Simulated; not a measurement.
# SO2 (Aea2): zero-pressure volume and bulk modulus with PBEsol

One table from this session's results is given with a row withheld; the runs are named, their logs left out.

Program: an electronic-structure code. Level of theory: DFT PBEsol, scalar-relativistic, plane waves, PAW. These are calculated values, not measurements.

1 further run of the same task is left out (set aside as unsound or not needed). Runs told in other sessions of the task aren't counted.

## The starting structure

It takes space group Aea2 (No. 41, orthorhombic). Conventional cell: a = 6.075 Å, b = 5.919 Å, c = 6.157 Å, α = 90.00°, β = 90.00°, γ = 90.00°. S (site symmetry 2) is surrounded by 2 O at 1.46 Å. Around O (site symmetry 1) lie 1 S at 1.46 Å.

Structure file:

```xyz
6
Lattice="6.0746 0.0000 0.0000 0.0000 2.9594 3.0786 0.0000 -2.9594 3.0786" Properties=species:S:1:pos:R:3 pbc="T T T"
S     0.0000    0.0000   -0.0246
S     3.0373    0.0000    3.0540
O     0.8451   -2.0514    3.8175
O     5.2295    2.0514    3.8175
O     2.1922    0.9080    3.8175
O     3.8824   -0.9080    3.8175
```

An earlier run on this cell at PBE gave 1.18 GPa at 18.449 Å³/atom (4×6×6 mesh), gap on the mesh 2.63 eV.

Set-up of the first run:

input.yaml

```yaml
crystal:
  lattice:
    - [6.0745785542, 0.0, 0.0]
    - [0.0, 2.9594319538, 3.0786405197]
    - [0.0, -2.9594319538, 3.0786405197]
  atoms:
    - { symbol: S, position: [0.0, -0.0039989507, -0.0039989507] }
    - { symbol: S, position: [0.5, 0.4960010493, 0.4960010493] }
    - { symbol: O, position: [0.1391230717, 0.2734141077, 0.9665848431] }
    - { symbol: O, position: [0.8608769283, 0.9665848431, 0.2734141077] }
    - { symbol: O, position: [0.3608769283, 0.7734141077, 0.4665848431] }
    - { symbol: O, position: [0.6391230717, 0.4665848431, 0.7734141077] }
basis:
  ecutwfc: 420
  ecutrho_ratio: 4
kpoints:
  mp_grid: { grid: [4, 6, 6] }
hamiltonian:
  xc: pbesol
scf:
  occupations: { method: gaussian, width: 0.05 }
output:
  forces: true
  stress: true
  eigenvalues: true
relax:
  f_tol: 0.02
  max_steps: 40
  cell: { stress_tol: 0.2, fix: [volume] }
```

Run with:

```console
dft run input.yaml --threads 4 --pin off --max-ram 8192MiB --backend cpu --events-out ev --progress --plain --runs-dir out
```

Steps of the session up to this table: At the given cell; Stepping to 18.522 Å³/atom; Stepping to 18.880 Å³/atom; Volume × 0.98 of the new zero; Volume × 1.02 of the new zero; Volume × 0.96 of the new zero; Volume × 1.04 of the new zero.

One table of the session follows, with a row left open; its other results are not shown here.

It belongs to the step «Energy and pressure against volume». 

```
volume (Å³/atom)  energy (meV/atom)  pressure (GPa)
          18.125               0.51            0.21
          18.503                  ?               ?
          18.880               0.00            0.00
          19.258               0.08           -0.10
          19.635               0.38           -0.17
```

Estimate the missing values for volume (Å³/atom) = 18.503.

Worked estimate for «energy (meV/atom)». A straight line through the neighbours (18.125, 0.51) and (18.880, 0.00) gives 0.51 + (0.00 − 0.51) × (18.503 − 18.125) / (18.880 − 18.125) = 0.25; a parabola fitted to 3 rows on both sides gives 0.14.

The run gave: energy (meV/atom): 0.15; pressure (GPa): 0.09. In «energy (meV/atom)» the line misses by +0.10 and the parabola by -0.01.

Wall time of the runs with 6 atoms in the input, where recorded: PBEsol fixed-volume relaxation (7 runs), 11 to 17 s each; PBE fixed-volume relaxation, 21 s. They ran on 4 threads of Arm Neoverse V1. This isn't a like-for-like benchmark. The hosts were shared, and the program was a development build.
